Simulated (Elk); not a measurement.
## Ag2O: band structure with PBEsol

The system is Ag2O.

```
CELL_PARAMETERS angstrom
4.71800 0.00000 0.00000
0.00000 4.71800 0.00000
0.00000 0.00000 4.71800
ATOMIC_POSITIONS crystal
Ag 0.75000 0.25000 0.75000
Ag 0.75000 0.75000 0.25000
Ag 0.25000 0.75000 0.75000
Ag 0.25000 0.25000 0.25000
O 0.50000 0.50000 0.50000
O 0.00000 0.00000 0.00000
```

```json
{
 "Program": "Elk 11.2.3 (patched build)",
 "Task": "band structure",
 "Functional": "PBEsol",
 "Potentials or basis": "APW+lo",
 "rgkmax": "8",
 "k mesh": "6 × 6 × 6",
 "Occupations": "fermi-dirac, width 0.05 eV",
 "Spin": "no spin polarisation",
 "Band path": "G-X-M-G-R-X",
 "tasks": "[0, 21]",
 "Muffin-tin radii": "Ag 2.13, O 1.47 bohr",
 "gmaxvr": "14",
 "lmaxapw": "9",
 "lmaxo": "8",
 "nrmtscf": "1.5",
 "nempty": "8",
 "epspot": "1e-06",
 "epsengy": "1e-05",
 "maxscl": "120",
 "tforce": "yes"
}
```

* Band gap along the path: none (metal or under the smearing width)
* Density of states at the Fermi level: 0.19 states/eV per cell

Levels at the corners of the path, in eV from the Fermi level:
| point | band 40 | band 41 | band 42 | band 43 | band 44 | band 45 | band 46 | band 47 | band 48 | band 49 |
| --- | --- | --- | --- | --- | --- | --- | --- | --- | --- | --- |
| Γ | -2.69 | -2.69 | -0.10 | -0.08 | -0.08 | -0.08 | 1.83 | 1.83 | 7.13 | 7.13 |
| X | -2.76 | -1.72 | -1.72 | -0.57 | -0.57 | 1.95 | 1.95 | 4.58 | 4.58 | 6.79 |
| M | -2.09 | -1.74 | -1.74 | -0.92 | -0.92 | 1.93 | 1.93 | 3.60 | 3.60 | 6.62 |
| Γ | -2.69 | -2.69 | -0.10 | -0.08 | -0.08 | -0.08 | 1.83 | 1.83 | 7.13 | 7.13 |
| R | -2.77 | -1.83 | -0.78 | -0.78 | -0.78 | 2.37 | 2.37 | 2.37 | 4.74 | 4.74 |
| X | -2.76 | -1.72 | -1.72 | -0.57 | -0.57 | 1.95 | 1.95 | 4.58 | 4.58 | 6.79 |

Run time: 2.5 min on 8 threads of Intel(R) Xeon(R) Processor @ 2.50GHz (Skylake/Cascade Lake), on a shared host, peak memory 0.76 GiB.
